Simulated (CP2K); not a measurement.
# PbI2 under changes of volume

One of the cells (41.788 Å³/atom); the others are scaled copies at fixed shape and fractional positions:

```
Pb I
1.0
     4.55500    0.00000    0.00000
    -2.27750    3.94475    0.00000
     0.00000    0.00000    6.97700
Pb I
1 2
Direct
  0.00000 0.00000 0.00000
  0.66667 0.33333 0.73500
  0.33333 0.66667 0.26500
```

```yaml
Program: CP2K 2026.2
Functional: PBEsol
Potentials_or_basis: POTENTIAL_UZH Pb GTH-PBE-q4, I GTH-PBE-q7; TZVP-MOLOPT-PBE-GTH basis
Density_cutoff: 6123 eV
k_mesh: 7 × 7 × 4
Occupations: fermi-dirac, width 0.05 eV
Spin: no spin polarisation
```

```csv
volume (Å³/atom),energy over the lowest point (meV/atom),pressure (GPa),gap on the mesh (eV),largest force (eV/Å)
39.281,41.48,3.4,2.01,0.633
40.117,25.77,2.6,2.04,0.498
40.953,14.18,1.9,2.06,0.374
41.788,6.27,1.2,2.08,0.259
42.624,1.66,0.6,2.10,0.151
43.460,0.00,0.1,2.12,0.052
44.296,?,?,?,?
```

Problem. What does the run at 44.296 Å³/atom give?

Solution. Energy over the lowest point 0.99 meV/atom; pressure -0.4 GPa; gap on the mesh 2.14 eV; largest force 0.040 eV/Å.

Worked out: A Birch-Murnaghan fit of order 3 (a polynomial in V^(-2/3)) to the other rows has its minimum at 43.55 Å³/atom, just outside them, with B0 = V·E''(V) = 26 GPa and B' = 4.7 at fixed shape and positions, which overstates the stiffness. It gives 0.99 meV/atom at 44.296 Å³/atom, against the run's 0.99, and -dE/dV = -0.4 GPa, against -0.4. A straight line through the other rows of the gap, of slope 1.06 eV per unit of ln V (its deformation potential), extrapolates to 2.14 eV, against the run's 2.14.

Energies are extrapolated to zero smearing.

Caveats: the potentials were made for another functional, which shifts forces and pressure; spin-orbit coupling is left out, which as a rule narrows the gap of such compounds by several tenths of an eV; an odd mesh through Γ misses points on the zone boundary, where band edges often lie; this functional lacks dispersion, which binds the layers, so the pressure and a relaxed spacing across them are unreliable; the basis of atomic orbitals isn't converged, which shifts pressures, moduli and gaps.

Timing: 7 timed runs behind this (PBEsol single point; inputs of 3 atoms) needed 14 to 20 s of wall time each (median 17 s), on one thread of Intel Xeon Platinum 8488C (Sapphire Rapids). Launch command: `OMP_NUM_THREADS=1 cp2k.psmp -i pbi2_eos.inp -o pbi2_eos.out`. The hosts were shared, so the times are rough.
